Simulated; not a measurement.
**InO under strains and displacements**

Level of theory: DFT PBE, scalar-relativistic, plane waves, PAW.

Settings: cutoff 420 eV, Γ-centred mesh 12×12×4 on the computed 4-atom cell, Gaussian smearing of 0.05 eV; no spin polarisation.

Reference cell:

```yaml
crystal:
  lattice:
    - [3.45361, 0.00000, 0.00000]
    - [-1.72681, 2.99092, 0.00000]
    - [0.00000, 0.00000, 15.87710]
  atoms:
    - { symbol: In, position: [0.66667, 0.33333, 0.59002] }
    - { symbol: In, position: [0.66667, 0.33333, 0.40998] }
    - { symbol: O, position: [0.00000, 0.00000, 0.63987] }
    - { symbol: O, position: [0.00000, 0.00000, 0.36013] }
```

Each variant moves atoms of this cell by the vectors given, if any (Å), and then applies a symmetric strain (tensor components, Cartesian axes). The reference cell isn't relaxed at this level. Energies are per atom at zero smearing, counted from the lowest variant. Pressure is positive in compression.

1. strain (xx yy zz yz xz xy, %) -0.58 -0.58 -9.58 0.00 0.00 0.00; moves: In1 (0.000, 0.000, 0.016); In2 (0.000, 0.000, -0.016); O3 (0.000, 0.000, 0.039); O4 (0.000, 0.000, -0.039)
2. strain (xx yy zz yz xz xy, %) 2.20 -0.80 2.19 0.00 0.00 0.00; moves: In1 (0.000, -0.033, -0.062); In2 (0.000, -0.033, 0.062); O3 (0.000, 0.033, -0.118); O4 (0.000, 0.033, 0.118)
3. strain (xx yy zz yz xz xy, %) 0.36 0.36 1.86 0.00 0.00 0.00; moves: In1 (0.000, 0.000, -0.124); In2 (0.000, 0.000, 0.124); O3 (0.000, 0.000, -0.172); O4 (0.000, 0.000, 0.172)
4. strain (xx yy zz yz xz xy, %) 1.98 1.98 4.98 0.00 0.00 0.00; moves: In1 (0.000, 0.000, 0.299); In2 (0.000, 0.000, -0.299); O3 (0.000, 0.000, 0.188); O4 (0.000, 0.000, -0.188)
5. strain (xx yy zz yz xz xy, %) 4.81 4.81 -1.19 0.00 0.00 0.00; moves: In1 (0.000, 0.000, 0.112); In2 (0.000, 0.000, -0.112); O3 (0.000, 0.000, 0.086); O4 (0.000, 0.000, -0.086)

```csv
result,ΔE (meV/atom),P (GPa),largest force (eV/Å),gap on mesh (eV)
A,127.5,-1.65,0.55,0
B,0.0,0.11,0.36,0.33
C,62.9,-3.68,0.51,0
D,43.1,3.09,1.10,0.70
E,19.2,1.10,1.04,0.66
```

(1) Which variant gave which result?

Each cell of InO holds layers, and where no dispersion correction was added their binding is poorly described. Spin polarisation was left out, and a magnetic state may lie lower.

## Answers

(1) A is 4, B is 2, C is 5, D is 1, E is 3.

Cost: 5 timed runs behind this (PBE single point; inputs of 4 atoms) took 18 to 40 s of wall time each (median 24 s), on one thread (processor not recorded). The program was a development build.
